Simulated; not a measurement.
Level of theory: DFT PBE, scalar-relativistic, plane waves, PAW.

Cutoff 420 eV; k points 10×10×10 on the computed 4-atom cell (Γ-centred); Gaussian smearing, width 0.10 eV; no spin polarisation.

```
CELL_PARAMETERS angstrom
2.09752 -5.47403 0.04402
2.02964 5.44858 -0.06931
-0.02575 -0.04328 4.18337
ATOMIC_POSITIONS crystal
Ca 0.35584 0.64138 0.74632
Ca 0.64047 0.35327 0.25863
Ga 0.07021 0.94124 0.75102
Ga 0.93347 0.06411 0.24403
```

Q: Is this geometry at equilibrium? Which atom feels the largest force?

A: It isn't. Atom 3 (Ga) feels (-0.11, -0.42, -0.15) eV/Å, 0.462 eV/Å in size.

Q: Give all forces and the stress.

A:
```json
{"atom": "Ca1", "Fx": "0.087", "Fy": "0.369", "Fz": "0.061"}
{"atom": "Ca2", "Fx": "0.026", "Fy": "-0.313", "Fz": "-0.165"}
{"atom": "Ga3", "Fx": "-0.115", "Fy": "-0.423", "Fz": "-0.145"}
{"atom": "Ga4", "Fx": "0.002", "Fy": "0.367", "Fz": "0.249"}
```
Stress (GPa, compression positive):
```
5.08 0.45 0.55
0.45 6.73 1.27
0.55 1.27 7.13
```

Run time: the PBE single point behind this (4 atoms in its input) took 3.1 min on one thread (processor not recorded). Command: `dft run input.yaml --threads 1 --pin off --max-ram 1331MiB --backend cpu --events-out ev --progress --plain --runs-dir out`. The program was a development build.
